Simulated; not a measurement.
AlGaN2: moving Ga off its site

AlGaN2, P3m1, a = 3.145 Å, c = 5.097 Å (as given, not relaxed at this level: -5.0 GPa, forces to 0.18 eV/Å). The structure is a Materials Project entry; whether it is the stable form wasn't checked. The program: LDA, PAW, 420 eV, Γ-centred 12×12×6 mesh on 4 atoms, Gaussian smearing 0.05 eV; no spin polarisation.

```
Al Ga N
1.0
     3.14528    0.00000    0.00000
    -1.57264    2.72389    0.00000
     0.00000    0.00000    5.09689
Al Ga N
1 1 2
Direct
  0.00000 0.00000 0.99926
  0.66667 0.33333 0.49717
  0.66667 0.33333 0.11180
  0.00000 0.00000 0.62816
```

Atom 2 (Ga) moves by x along the unit vector (0.000, 0.000, 1.000), with its periodic images; all else is held. y is the free energy of the cell over the start, F the force along the path summed over the moved atoms.

| x (Å) | y (meV) | F (eV/Å) |
| --- | --- | --- |
| -0.200 | ? | ? |
| -0.150 | 260.8 | 3.78 |
| -0.100 | 109.5 | 2.31 |
| -0.050 | 26.1 | 1.06 |
| 0.000 | 0.0 | 0.01 |
| 0.050 | 22.0 | -0.87 |
| 0.100 | 84.0 | -1.59 |
| 0.150 | 178.7 | -2.18 |
| 0.175 | 236.3 | -2.42 |
| 0.200 | 299.6 | -2.64 |

Task: Fit y = c1 x + c2 x² + c3 x³ to the energies of the other rows, give the force constant, and predict energy and force of the missing row.

Result: Least squares on the rows shown. y = −23.367 x + 9766.4 x² − 10892 x³. The force constant is 2 c2 = 19.5 eV/Å², for the cell as given, at -5.0 GPa (for all images moving together, not for a lone atom). The force −dy/dx at the missing row is 5.24 eV/Å (computed 5.53). At x = -0.200 the fit asked for gives 482.5 meV. The run gave 492.5 meV, so the fit is 10.0 meV too low, 2 % of the span of the series, against an rms of 0.8 meV on the fitted rows. The row lies outside the fitted range. With a term in x⁴ added, a fit to the same known rows predicts 490.9 meV, so most of the miss is curvature that the known rows already hold.

Timing: 10 of the runs behind this (LDA single point; inputs of 4 atoms) needed 1.8 to 13 s of wall time each (median 7.9 s), on 1 to 2 threads of Intel Xeon 6975P-C (Granite Rapids) or Intel Xeon Platinum 8259CL (Skylake/Cascade Lake). Launch command of the longest: `dft run input.yaml --threads 1 --pin off --max-ram 2560MiB --backend cpu --events-out ev --progress --plain --runs-dir out`. The hosts were shared, so the times are rough. The program was a development build.
